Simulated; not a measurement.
**ScS: pressure up to the limit of the methods**

The task here is to estimate one member of a computed series from the others.

Method: DFT, PBEsol, PAW with the program's default frozen-core files, scalar-relativistic.

1 further run of the same task is left out (set aside as unsound or not needed).

## Starting point

The structure is cubic, space group Fm-3m (No. 225). Conventional cell: a = 5.166 Å, b = 5.166 Å, c = 5.166 Å, α = 90.00°, β = 90.00°, γ = 90.00°. Around Sc (site symmetry m-3m) lie 6 S at 2.58 Å. S (site symmetry m-3m) has 6 Sc at 2.58 Å as nearest neighbours.

Coordinates:

```
Sc S
1.0
     0.00000    2.58300    2.58300
     2.58300    0.00000    2.58300
     2.58300    2.58300    0.00000
Sc S
1 1
Direct
  0.50000 0.50000 0.50000
  0.00000 0.00000 0.00000
```

Whether this phase is the stable one at these pressures isn't tested.

Atoms are numbered in the order of the input: Sc1, S2.

Set-up of the first run:

input.yaml

```yaml
crystal:
  lattice:
    - [0.0, 2.583, 2.583]
    - [2.583, 0.0, 2.583]
    - [2.583, 2.583, 0.0]
  atoms:
    - { symbol: Sc, position: [0.5, 0.5, 0.5] }
    - { symbol: S, position: [0.0, 0.0, 0.0] }
kpoints:
  mp_grid: { grid: [9, 9, 9] }
scf:
  occupations: { method: fermi_dirac, width: 0.03 }
hamiltonian:
  xc: pbesol
  pseudopotentials: { kind: paw }
output:
  forces: true
  stress: true
relax:
  f_tol: 0.01
  max_steps: 30
```

Command:

```
dft run input.yaml --threads 1 --pin off --max-ram 2048MiB --backend cpu --events-out ev --progress --plain --runs-dir out
```

Steps of the session up to this table: Atoms relaxed at the given volume, PAW; Volume scaled by 1, PAW; Atoms relaxed at 0.85 of the volume, PAW; Volume scaled by 0.85, PAW; Atoms relaxed at 0.8 of the volume, PAW; Volume scaled by 0.8, PAW; Atoms relaxed at 0.5 of the volume, PAW; Volume scaled by 0.5, PAW.

One table of the session follows, with a row left open; its other results are not shown here.

| method | volume over the first | volume (Å³/atom) | pressure (GPa) |
| --- | --- | --- | --- |
| PAW | 1 | 17.233 | -1.26 |
| PAW | 0.85 | 14.648 | 22.87 |
| PAW | 0.8 | 13.787 | 36.37 |
| PAW | 0.5 | ? | ? |

**Question.** Estimate the row for PAW, 0.5.

As computed: volume (Å³/atom): 8.617; pressure (GPa): 296.00. In the column «volume (Å³/atom)» it is the lowest.

To keep in mind: Warnings in the runs' records: stress scf threshold loose.

Cost: 8 timed runs behind this (inputs of 2 atoms) needed 0.45 to 1.4 s of wall time each (median 0.93 s), on one thread of AMD EPYC 9B45 (Zen 5). The hosts were shared, and the program was a development build.
